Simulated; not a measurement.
Space group R-3m:H (No. 166). a = 2.908 Å, b = 2.908 Å, c = 14.409 Å, α = 90.00°, β = 90.00°, γ = 120.00°
| atom | site | symmetry | x | y | z |
| --- | --- | --- | --- | --- | --- |
| Li | 3a | -3m | 0.0000 | 0.0000 | 0.0000 |
| Ga | 3b | -3m | 0.6667 | 0.3333 | 0.8333 |
| O | 6c | 3m | 0.3333 | 0.6667 | 0.9081 |

Equation of state of this LiGaO₂ structure (not necessarily the ground state), with shape and atoms relaxed at each volume where symmetry leaves them free. Level of theory: DFT r2SCAN, scalar-relativistic, plane waves, PAW.

Settings: cutoff 500 eV, Γ-centred mesh 9×9×9 on the computed 4-atom cell, Gaussian smearing of 0.02 eV; no spin polarisation.

```json
{"V (Å³/atom)": "8.265", "E − E(largest V) (meV/atom)": "2.77", "P (GPa)": "9.56", "gap on mesh (eV)": "5.34"}
{"V (Å³/atom)": "8.529", "E − E(largest V) (meV/atom)": "-8.58", "P (GPa)": "4.37", "gap on mesh (eV)": "5.11"}
{"V (Å³/atom)": "8.792", "E − E(largest V) (meV/atom)": "-12.07", "P (GPa)": "-0.01", "gap on mesh (eV)": "4.90"}
{"V (Å³/atom)": "9.056", "E − E(largest V) (meV/atom)": "-8.88", "P (GPa)": "-3.75", "gap on mesh (eV)": "4.69"}
{"V (Å³/atom)": "9.320", "E − E(largest V) (meV/atom)": "0.00", "P (GPa)": "-6.94", "gap on mesh (eV)": "4.48"}
```

Fit a third-order Birch–Murnaghan equation to E(V).

V0 = 8.79 Å³/atom, B0 = 135 GPa, B0' = 4.4.

Cost: 5 runs of about 2.4 core-minutes in all, on Arm Neoverse V2 (shared hosts).